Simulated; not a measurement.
## What DFT gives for Cu$_{3}$SbS$_{4}$

```
CELL_PARAMETERS angstrom
0.00000 0.00000 10.69652
-5.34826 5.34826 0.00000
2.67413 2.67413 -5.34826
ATOMIC_POSITIONS crystal
Sb 0.00000 0.00000 0.00000
Sb 0.50000 0.50000 0.00000
S 0.37500 0.00000 0.50000
S 0.87500 0.50000 0.50000
S 0.37500 0.25000 0.00000
S 0.87500 0.75000 0.00000
S 0.37500 0.50000 0.50000
S 0.87500 0.00000 0.50000
S 0.37500 0.75000 0.00000
S 0.87500 0.25000 0.00000
Cu 0.00000 0.75000 0.50000
Cu 0.50000 0.25000 0.50000
Cu 0.00000 0.25000 0.50000
Cu 0.50000 0.75000 0.50000
Cu 0.00000 0.50000 0.00000
Cu 0.50000 0.00000 0.00000
```

Method: PBE, collinear spin; PAW, plane waves to 420 eV, 3×3×6 Γ-centred mesh, fermi-dirac occupations (width 0.1 eV), atoms fixed.

The state carries no moments; the state need not be the lowest.

Q: Where is the largest force?

A: The largest is on S3 (and as large on other atoms): 1.67 eV/Å, components (0.90, 0.90, 1.09). It makes 175° with the line to a nearest neighbour, Sb1 at 2.32 Å, pointing away from it.

Q: What is the formation energy?

A: -0.17 eV an atom against the elements' usual phases (free molecules for gases, crystals otherwise, with no correction for O₂ or N₂), so it is bound against them; other compounds may still compete. Relaxing would lower it.

Q: Is there a gap?

A: Counting bands on this mesh leaves a gap of 0.13 eV, but it is narrow, so a finer mesh and a narrower smearing would have to settle it.

Q: Which element gives electrons and which takes them?

A: Bader charges in e: Cu +0.50, Sb +1.56, S -0.76. In the mean Sb gives up most and S takes most.

Q: What do density and ELF say about some of the short contacts?

A: Sb–S at 2.32 Å: least valence density 0.72 e/Å³ and ELF 0.54 there. S–Cu at 2.32 Å: least valence density 0.48 e/Å³ and ELF 0.21 there. These are pseudo-fields; inside the PAW spheres they differ from the all-electron ones.

Q: Is the cell too large or too small?

A: The pressure is 5.3 GPa (compression positive), so with the atoms held at these fractions the cell would first expand; the forces are large, so a full relaxation may end otherwise.

Origin: a database entry at a rescaled volume. Caveats: the k mesh is coarse if the cell is a metal; atoms or cell far from equilibrium; the gap is not wide against the smearing.

The run behind this (16 atoms in its input) took 3.2 min on 2 threads (processor not recorded). The program was a development build.
